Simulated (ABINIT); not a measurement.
# YbP (Fm-3m) in ABINIT: notebook

The runs below take YbP through single point, with r2SCAN.

Everything below comes from runs of ABINIT 10.8.3 (patched build). Logs are shortened: lines on timing, memory, paths and dates and some standing lists are left out, and cuts for length are marked. The log counts tension as positive stress, the text compression.

## 1. Starting point

It takes space group Fm-3m (No. 225, cubic). The conventional cell has a = 5.551 Å, b = 5.551 Å, c = 5.551 Å, α = 90.00°, β = 90.00°, γ = 90.00°. Yb (site symmetry m-3m) is surrounded by 6 P at 2.78 Å. P (site symmetry m-3m) is surrounded by 6 Yb at 2.78 Å.

## 2. Single point, r2SCAN, collinear spin, ferromagnetic start

File run.abi:

```
# Pseudopotentials
pp_dirpath "./"
pseudos "Yb.GGA_PBE-dft.xml, P.GGA_PBE-dft.xml"

# Structure
acell 7.4181261303 7.4181261303 7.4181261303
rprim
     0.0000000000     0.7071067812     0.7071067812
     0.7071067812     0.0000000000     0.7071067812
     0.7071067812     0.7071067812     0.0000000000
ntypat 2
znucl 70 15
natom 2
typat 1 2
xred
     0.5000000000     0.5000000000     0.5000000000
     0.0000000000     0.0000000000     0.0000000000

# Plane-wave basis
ecut 489.804952 eV
pawecutdg 36.0

# k points
kptopt 1
ngkpt 8 8 8
nshiftk 1
shiftk 0.0 0.0 0.0

# Exchange and correlation
ixc -497498
usekden 1
pawxcdev 0

# Bands and occupations
nband 22
occopt 3
tsmear 0.05 eV

# Spin
nsppol 2
spinat
     0.0000000000     0.0000000000     1.0000000000
     0.0000000000     0.0000000000     0.0000000000

# SCF cycle
nstep 100
tolvrs 1.0e-7

# Output
iomode 3
prtwf 0
prtden 0
prteig 0
prtebands 0
```

Potentials or basis: unnamed-code PAW PBE default generated set, frozen core.

On the command line:

```bash
mpirun --bind-to none -np 4 abinit run.abi > log 2>&1
```

run.abo:

```text
[... set-up lines left out ...]
 ETOT  1  -217.13522656912    -2.171E+02 6.913E+00 4.001E+02 1.237E+00 1.237E+00
 ETOT  2  -221.47842469238    -4.343E+00 4.468E+00 6.875E+02 1.083E+00 1.541E-01
 ETOT  3  -217.54418084553     3.934E+00 3.045E+00 1.511E+02 1.293E-01 2.477E-02
 ETOT  4  -217.55356674190    -9.386E-03 1.251E+00 1.276E+02 1.894E-02 1.906E-02
 ETOT  5  -217.61496734232    -6.140E-02 2.160E-01 1.365E+02 1.150E-02 2.292E-02
 ETOT  6  -217.46832601142     1.466E-01 2.186E-01 9.206E+01 1.009E-01 9.893E-02
 ETOT  7  -217.25072982035     2.176E-01 3.283E-01 1.572E+01 7.769E-02 7.180E-02
 ETOT  8  -217.26325991600    -1.253E-02 1.686E-01 1.676E+01 1.147E-01 1.865E-01
 ETOT  9  -217.27415618637    -1.090E-02 7.902E-02 2.884E+01 1.916E-02 1.673E-01
 ETOT 10  -217.29285189359    -1.870E-02 2.371E-02 6.616E+01 4.568E-01 2.895E-01
[... 27 lines left out ...]
 ETOT 38  -217.25606140009     1.345E-07 5.783E-03 1.730E-04 1.086E-03 3.800E-01
 ETOT 39  -217.25606167162    -2.715E-07 8.668E-04 3.436E-04 2.331E-03 3.777E-01
 ETOT 40  -217.25606149956     1.721E-07 7.267E-03 4.211E-05 3.760E-03 3.814E-01
 ETOT 41  -217.25606155478    -5.523E-08 6.352E-04 8.740E-05 1.452E-03 3.829E-01
 ETOT 42  -217.25606149558     5.920E-08 5.762E-03 6.410E-06 2.414E-03 3.805E-01
 ETOT 43  -217.25606149648    -8.938E-10 5.540E-04 7.024E-07 8.929E-05 3.806E-01
 ETOT 44  -217.25606149840    -1.922E-09 4.659E-03 7.671E-07 1.078E-04 3.807E-01
 ETOT 45  -217.25606149846    -6.156E-11 4.843E-04 1.409E-07 2.650E-04 3.809E-01
 ETOT 46  -217.25606149851    -5.389E-11 3.425E-03 2.873E-07 1.861E-05 3.809E-01
 ETOT 47  -217.25606149841     1.077E-10 4.202E-04 3.899E-08 1.088E-04 3.808E-01

 At SCF step   47       nres2   =  3.90E-08 < tolvrs=  1.00E-07 =>converged.

Result for kinetic energy density :

--------------------------------------------------------------------------------
 Total kinetic energy density [Ha/Bohr^3]
)     Maximum=    1.4813E+00  at reduced coord.    0.4889    0.5111    0.5111
)     Minimum=    2.4968E-03  at reduced coord.    0.2444    0.2444    0.2444
   Integrated=    1.6073E+01
 Spin up density      [Ha/Bohr^3]
)     Maximum=    7.4400E-01  at reduced coord.    0.4889    0.5111    0.5111
)     Minimum=    1.2618E-03  at reduced coord.    0.2444    0.2444    0.2444
   Integrated=    8.0757E+00
 Spin down density    [Ha/Bohr^3]
)     Maximum=    7.3733E-01  at reduced coord.    0.4889    0.5111    0.5111
)     Minimum=    1.2350E-03  at reduced coord.    0.2444    0.2444    0.2444
   Integrated=    7.9974E+00
 Magnetization (spin up - spin down) [Ha/Bohr^3]
)     Maximum=    6.6666E-03  at reduced coord.    0.4889    0.5111    0.5111
)     Minimum=   -3.8878E-05  at reduced coord.    0.5111    0.4889    0.1556
   Integrated=    7.8348E-02
 Relative magnetization (=zeta, between -1 and 1)
)     Maximum=    1.0734E-02  at reduced coord.    0.7556    0.7556    0.7556
)     Minimum=   -3.1484E-03  at reduced coord.    0.5111    0.4889    0.0889
--------------------------------------------------------------------------------

 Cartesian components of stress tensor (hartree/bohr^3)
  sigma(1 1)= -7.15048786E-05  sigma(3 2)=  0.00000000E+00
  sigma(2 2)= -7.15048786E-05  sigma(3 1)=  0.00000000E+00
  sigma(3 3)= -7.15048786E-05  sigma(2 1)=  0.00000000E+00

--- !ResultsGS
iteration_state: {dtset: 1, }
comment   : Summary of ground state results
lattice_vectors:
- [  0.0000000,   5.2454073,   5.2454073, ]
- [  5.2454073,   0.0000000,   5.2454073, ]
- [  5.2454073,   5.2454073,   0.0000000, ]
lattice_lengths: [   7.41813,    7.41813,    7.41813, ]
lattice_angles: [ 60.000,  60.000,  60.000, ] # degrees, (23, 13, 12)
lattice_volume:   2.8864739E+02
convergence: {deltae:  1.077E-10, res2:  3.899E-08, residm:  4.202E-04, diffor: null, }
etotal    :  -2.17256061E+02
entropy   :   0.00000000E+00
fermie    :   2.10467162E-01
cartesian_stress_tensor: # hartree/bohr^3
- [ -7.15048786E-05,   0.00000000E+00,   0.00000000E+00, ]
- [  0.00000000E+00,  -7.15048786E-05,   0.00000000E+00, ]
- [  0.00000000E+00,   0.00000000E+00,  -7.15048786E-05, ]
pressure_GPa:   2.1037E+00
xred      :
- [  5.0000E-01,   5.0000E-01,   5.0000E-01, Yb]
- [  0.0000E+00,   0.0000E+00,   0.0000E+00,  P]
cartesian_forces: # hartree/bohr
- [ -0.00000000E+00,  -0.00000000E+00,  -0.00000000E+00, ]
- [ -0.00000000E+00,  -0.00000000E+00,  -0.00000000E+00, ]
force_length_stats: {min:   0.00000000E+00, max:   0.00000000E+00, mean:   0.00000000E+00, }
...

 Integrated electronic and magnetization densities in atomic spheres:
 ------------------------------------------------------------------------------------------------------------
 Radius=ratsph(iatom), smearing ratsm=  0.0000. Diff(up-dn)=approximate z local magnetic moment.
    Atom    Radius    up_density   dn_density  Total(up+dn)  Diff(up-dn)
    1 Yb   2.63806    11.232914    10.852111     22.085025     0.380802
    2  P   2.62861     2.342789     2.328041      4.670829     0.014748
 ------------------------------------------------------------------------------------------------------------
  Sum:                13.575702    13.180152     26.755854     0.395550
 Total magnetization (from the atomic spheres):                0.395550
 Total magnetization (exact up - dn):                          0.401845

================================================================================

 ----iterations are completed or convergence reached----

 Mean square residual over all n,k,spin=   12.827E-07; max=  42.025E-05
 reduced coordinates (array xred) for    2 atoms
       0.500000000000      0.500000000000      0.500000000000
       0.000000000000      0.000000000000      0.000000000000
 rms dE/dt=  0.0000E+00; max dE/dt=  0.0000E+00; dE/dt below (all hartree)
    1       0.000000000000      0.000000000000      0.000000000000
    2       0.000000000000      0.000000000000      0.000000000000

 cartesian coordinates (angstrom) at end:
    1      2.77574999817091     2.77574999817091     2.77574999817091
    2      0.00000000000000     0.00000000000000     0.00000000000000

 cartesian forces (hartree/bohr) at end:
    1     -0.00000000000000    -0.00000000000000    -0.00000000000000
    2     -0.00000000000000    -0.00000000000000    -0.00000000000000
 frms,max,avg= 0.0000000E+00 0.0000000E+00   0.000E+00  0.000E+00  0.000E+00 h/b

 cartesian forces (eV/Angstrom) at end:
    1     -0.00000000000000    -0.00000000000000    -0.00000000000000
    2     -0.00000000000000    -0.00000000000000    -0.00000000000000
 frms,max,avg= 0.0000000E+00 0.0000000E+00   0.000E+00  0.000E+00  0.000E+00 e/A
 length scales=  7.418126130300  7.418126130300  7.418126130300 bohr
              =  3.925503293096  3.925503293096  3.925503293096 angstroms
 Fermi (or HOMO) energy (hartree) =   0.21047   Average Vxc (hartree)=  -0.40094
 Magnetization (Bohr magneton)=  4.01844646E-01
 Total spin up =  1.47009223E+01   Total spin down =  1.42990777E+01
 Eigenvalues (hartree) for nkpt=  29  k points, SPIN UP:
 kpt#   1, nband= 22, wtk=  0.00195, kpt=  0.0000  0.0000  0.0000 (reduced coord)
  -1.72912   -0.67874   -0.67874   -0.67874   -0.18698    0.16796    0.16796    0.16796
   0.17555    0.18489    0.18489    0.18489    0.26105    0.26105    0.26105    0.32295
   0.32295    0.32295    0.35572    0.35572    0.42773    0.58783
      occupation numbers for kpt#   1
   1.00000    1.00000    1.00000    1.00000    1.00000    1.00000    1.00000    1.00000
   1.00000    1.00000    1.00000    1.00000    0.00000    0.00000    0.00000    0.00000
   0.00000    0.00000    0.00000    0.00000    0.00000    0.00000
 prteigrs : prtvol=0 or 1, do not print more k-points.

 Eigenvalues (hartree) for nkpt=  29  k points, SPIN DOWN:
 kpt#   1, nband= 22, wtk=  0.00195, kpt=  0.0000  0.0000  0.0000 (reduced coord)
  -1.72185   -0.67408   -0.67408   -0.67408   -0.18608    0.18344    0.18344    0.18344
   0.19073    0.19073    0.19073    0.20459    0.26606    0.26606    0.26606    0.32427
   0.32427    0.32427    0.35677    0.35677    0.42865    0.58832
      occupation numbers for kpt#   1
   1.00000    1.00000    1.00000    1.00000    1.00000    1.00000    1.00000    1.00000
   0.99998    0.99998    0.99998    0.96075    0.00000    0.00000    0.00000    0.00000
   0.00000    0.00000    0.00000    0.00000    0.00000    0.00000
 prteigrs : prtvol=0 or 1, do not print more k-points.

--- !EnergyTerms
iteration_state     : {dtset: 1, }
comment             : Components of total free energy in Hartree
kinetic             :  1.60731055001020E+01
hartree             :  9.90599033446187E+01
xc                  : -8.29233110980150E+00
Ewald energy        : -1.43794267623008E+02
psp_core            :  5.96112069196951E+00
local_psp           : -2.33477277321820E+02
PAW spherical_terms :  4.72152506169964E+01
internal            : -2.17254495900943E+02
'-kT*entropy'       : -1.54592044879615E-03
total_energy        : -2.17256041821392E+02
total_energy_eV     : -5.91183806827489E+03
...

--- !EnergyTermsDC
iteration_state     : {dtset: 1, }
comment             : '"Double-counting" decomposition of free energy'
band_energy         : -4.47469761908515E+00
Ewald energy        : -1.43794267623008E+02
psp_core            :  5.96112069196951E+00
xc_dc               : -9.68516025491703E+01
PAW spherical_terms :  2.19049315213372E+01
internal            : -2.17254515577957E+02
'-kT*entropy'       : -1.54592044879615E-03
total_energy_dc     : -2.17256061498406E+02
total_energy_dc_eV  : -5.91183860371373E+03
...

--- !EnergyTermsWithPAWCore
iteration_state     : {dtset: 1, }
comment             : 'Components of total free energy, including PAW core contributions'
Total energy        : -1.33497558865306E+04
Total energy DC     : -1.33497559062077E+04
Total energy (eV)   : -3.63265363717944E+05
Total energy DC (eV): -3.63265364253382E+05
...

 Cartesian components of stress tensor (hartree/bohr^3)
  sigma(1 1)= -7.15048786E-05  sigma(3 2)=  0.00000000E+00
  sigma(2 2)= -7.15048786E-05  sigma(3 1)=  0.00000000E+00
  sigma(3 3)= -7.15048786E-05  sigma(2 1)=  0.00000000E+00

-Cartesian components of stress tensor (GPa)         [Pressure=  2.1037E+00 GPa]
- sigma(1 1)= -2.10374616E+00  sigma(3 2)=  0.00000000E+00
- sigma(2 2)= -2.10374616E+00  sigma(3 1)=  0.00000000E+00
- sigma(3 3)= -2.10374616E+00  sigma(2 1)=  0.00000000E+00

== END DATASET(S) ==============================================================
================================================================================

 -outvars: echo values of variables after computation  --------
            acell      7.4181261303E+00  7.4181261303E+00  7.4181261303E+00 Bohr
           etotal     -2.1725606150E+02
            fcart     -0.0000000000E+00 -0.0000000000E+00 -0.0000000000E+00
                      -0.0000000000E+00 -0.0000000000E+00 -0.0000000000E+00
            rprim      0.0000000000E+00  7.0710678120E-01  7.0710678120E-01
                       7.0710678120E-01  0.0000000000E+00  7.0710678120E-01
                       7.0710678120E-01  7.0710678120E-01  0.0000000000E+00
           strten     -7.1504878604E-05 -7.1504878604E-05 -7.1504878604E-05
                       0.0000000000E+00  0.0000000000E+00  0.0000000000E+00
           xangst      2.7757499982E+00  2.7757499982E+00  2.7757499982E+00
                       0.0000000000E+00  0.0000000000E+00  0.0000000000E+00
             xred      5.0000000000E-01  5.0000000000E-01  5.0000000000E-01
                       0.0000000000E+00  0.0000000000E+00  0.0000000000E+00
 Calculation completed.
```

Wall time 13 min (4 MPI ranks of Arm Neoverse N1, shared host); peak memory 1.5 GiB.

Results:

```
Free energy            : -5911.8386 eV
Pressure               : 2.1 GPa
Band gap on the k mesh : none (metal or under the smearing width)
Net moment             : 0.40 μB per cell
Site moments           : Yb +0.38; P +0.01 μB
```

Caveat: totals of a meta-GGA on PAW files have another zero than those of a GGA; small starting moments can end in a higher magnetic state in this program; the PAW data sets were made with another functional, which shifts forces and pressure a little; spin-orbit coupling is left out, which moves the levels of the heavy elements; without U or exact exchange the f levels are misplaced, which can close gaps and shift moments and volumes; the atomic spheres overlap. The state reached can hang on the start; a lower one may exist.

(Part 1 of 2 ends here.)
